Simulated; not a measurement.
# Migration of Li in AlAs

Level of theory: DFT PBE, scalar-relativistic, plane waves, PAW. Run with 420 eV cutoff, 2×3×3 k-mesh, shifted by half a step, Gaussian smearing of 0.02 eV, no spin polarisation.

In a supercell of 12 host sites, interstitial Li hops to an equivalent place, moving 3.32 Å between the relaxed ends. Climbing-image nudged elastic band at fixed cell with images 0 (start) to 6 (end), the path measured over all atoms, converged to 0.05 eV/Å; the order of the saddle wasn't checked, and the small cell leaves errors of about a tenth of an eV.

A cell with an odd number of electrons and no spin polarisation is a metal by construction and may be lower with spin.

Start:

```yaml
crystal:
  lattice:
    - [0.00000, 0.00000, 6.64117]
    - [6.06248, -3.50017, 0.00000]
    - [0.00000, 7.00035, 0.00000]
  atoms:
    - { symbol: Al, position: [0.99578, 0.00002, 0.35148] }
    - { symbol: Al, position: [0.99578, 0.64857, 0.64845] }
    - { symbol: Al, position: [0.99592, 0.35145, 0.00005] }
    - { symbol: Al, position: [0.50333, 0.32813, 0.32810] }
    - { symbol: Al, position: [0.50335, 0.99996, 0.67185] }
    - { symbol: Al, position: [0.50352, 0.67192, 0.00003] }
    - { symbol: As, position: [0.37421, 0.99998, 0.33705] }
    - { symbol: As, position: [0.37421, 0.66292, 0.66296] }
    - { symbol: As, position: [0.37432, 0.33712, 0.99997] }
    - { symbol: As, position: [0.87629, 0.31966, 0.31964] }
    - { symbol: As, position: [0.87632, 0.00006, 0.68037] }
    - { symbol: As, position: [0.87651, 0.68034, 0.99997] }
    - { symbol: Li, position: [0.19253, 0.99998, 0.99999] }
```

Atom 13 jumps to (0.000, 0.000, -2.042) Å.

(1) Give the energy along the band and the structure at its top.

## Answers

(1)
```csv
image,path (Å),E − E(0) (eV),Li x (Å),Li y (Å),Li z (Å),force on Li (eV/Å)
0,0.00,0.000,0.000,0.000,1.279,0.03
1,0.56,0.126,0.000,0.000,0.714,0.40
2,1.11,0.411,0.000,0.000,0.151,0.48
3,1.67,0.578,0.000,0.000,-0.411,0.00
4,2.22,0.401,0.000,0.000,-0.961,0.54
5,2.76,0.106,0.000,0.000,-1.508,0.38
6,3.31,0.000,0.000,0.000,-2.042,0.03
```

Barrier 0.58 eV. Image 3:
```yaml
crystal:
  lattice:
    - [0.00000, 0.00000, 6.64117]
    - [6.06248, -3.50017, 0.00000]
    - [0.00000, 7.00035, 0.00000]
  atoms:
    - { symbol: Al, position: [0.00856, 0.99986, 0.35288] }
    - { symbol: Al, position: [0.00856, 0.64713, 0.64697] }
    - { symbol: Al, position: [0.00856, 0.35304, 0.00015] }
    - { symbol: Al, position: [0.49582, 0.33698, 0.33699] }
    - { symbol: Al, position: [0.49582, 0.00003, 0.66303] }
    - { symbol: Al, position: [0.49582, 0.66303, 0.99999] }
    - { symbol: As, position: [0.37673, 0.99998, 0.33164] }
    - { symbol: As, position: [0.37673, 0.66837, 0.66833] }
    - { symbol: As, position: [0.37673, 0.33169, 0.00004] }
    - { symbol: As, position: [0.87023, 0.33143, 0.33148] }
    - { symbol: As, position: [0.87023, 0.00008, 0.66859] }
    - { symbol: As, position: [0.87023, 0.66853, 0.99993] }
    - { symbol: Li, position: [0.93806, 0.00001, 0.00000] }
```

A run of the PBE path search behind this (13 atoms in its input) took 75 s on 4 threads of Intel Xeon Platinum 8488C (Sapphire Rapids), with a peak memory of 1.3 GiB. The command was `dft run input.yaml --threads 4 --pin off --max-ram 8192MiB --backend cpu --events-out ev --progress --plain --runs-dir out`. The machine was shared, and the program was a development build.
